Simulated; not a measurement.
## EuGe3Rh with hamiltonian.hubbard changed

All numbers are calculated (PBE, collinear spin, no spin-orbit coupling; PAW set soft_2, 420 eV, k-mesh 10×10×10), not measured. These are the settings of the reference run.

Cell:

```
CELL_PARAMETERS angstrom
-2.21862 2.21862 5.06935
2.21862 -2.21862 5.06935
2.21862 2.21862 -5.06935
ATOMIC_POSITIONS crystal
Eu 0.00242 0.00242 0.00000
Ge 0.24450 0.74450 0.50000
Ge 0.74450 0.24450 0.50000
Ge 0.58579 0.58579 0.00000
Rh 0.34857 0.34857 0.00000
```

The reference run of this cell is solved again as a single point with these keys changed:

| key | reference run | changed run |
| --- | --- | --- |
| hamiltonian.hubbard | not typed | {sites: [{species: Rh, l: d, u_eff: 4.0}], double_counting: fll} |

Question: How does the changed run end?

Answer: 

| quantity | reference run | changed run |
| --- | --- | --- |
| pressure (GPa) | 0.0 | -0.1 |
| largest force (eV/Å) | 0.00 | 0.09 |
| gap on the mesh (eV) | 0.00 | 0.00 |
| moment of the cell (μB) | 6.76 | 6.77 |

The Hamiltonian isn't the same, so energies aren't compared. It took 20 iterations.

Caveats: the reference run: 4f shell without a U, which puts 4f levels too near the Fermi level; the reference run: open f or d shells may hold a state above the lowest; a single point, atoms not relaxed again; a change of U can also leave the f or d shell in another state.

Of two timed runs behind this (inputs of 5 atoms), the shorter took 29 s of wall time and the longer 76 s, on 8 threads of Arm Neoverse V2. Among them: PBE cell relaxation, 76 s. Launch command: `dft run input.yaml --threads 8 --pin off --max-ram 14336MiB --backend cpu --events-out ev --progress --plain --runs-dir out`. The hosts were shared with other jobs. The program was a development build.
